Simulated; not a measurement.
## MnRh under changes of volume

One of the cells (13.746 Å³/atom); the others are scaled copies at fixed shape and fractional positions:

```xyz
2
Lattice="2.7789 0.0000 0.0000 0.0000 2.7789 0.0000 0.0000 0.0000 3.5600" Properties=species:S:1:pos:R:3 pbc="T T T"
Rh    1.3895    1.3895    1.7800
Mn    0.0000    0.0000    0.0000
```

| Quantity | Value |
| --- | --- |
| Program | unnamed code |
| Functional | r2SCAN |
| Potentials or basis | built-in PAW |
| Cutoff | 500 eV (not typed: the program's choice for these potentials) |
| k mesh | 10 × 10 × 8 |
| Occupations | fermi-dirac, width 0.05 eV |
| Spin | collinear spin, ferromagnetic start |
| Starting moments | [0.6, 4.0] μB |

```tsv
volume (Å³/atom)	energy over the lowest point (meV/atom)	pressure (GPa)	moment (μB per cell)
12.921	?	?	?
13.196	30.57	12.1	3.88
13.471	13.65	7.8	3.94
13.746	3.69	4.0	3.99
14.021	0.00	0.5	4.03
14.296	1.98	-2.6	4.07
14.571	9.04	-5.4	4.10
```

What does the run at 12.921 Å³/atom give?

Energy over the lowest point 55.35 meV/atom; pressure 17.0 GPa; moment 3.82 μB per cell.

Worked out: A Birch-Murnaghan fit of order 3 (a polynomial in V^(-2/3)) to the other rows has its minimum at 14.06 Å³/atom with B0 = V·E''(V) = 166 GPa and B' = 4.3 at fixed shape and positions, which overstates the stiffness. It gives 55.23 meV/atom at 12.921 Å³/atom, against the run's 55.35, and -dE/dV = 16.8 GPa, against 17.0. A parabola through the other rows of the moment, of slope 0.245 μB per Å³/atom there, extrapolates to 3.82 μB, against the run's 3.82.

Energies are extrapolated to zero smearing.

Caveats: the magnetic or orbital state may not be the lowest; the PAW data sets come from PBE, with cores solved anew for the run's functional, which leaves a small shift of forces and pressure.

Run times: 7 timed runs behind this (r2SCAN single point; inputs of 2 atoms) needed 26 to 40 s of wall time each (median 30 s), on one thread of Intel Xeon at 2.3 GHz. Launch command: `dft run input.yaml --threads 1 --pin off --max-ram 3584MiB --backend cpu --events-out ev --progress --plain --runs-dir out`. The hosts were shared with other jobs. The program was a development build.
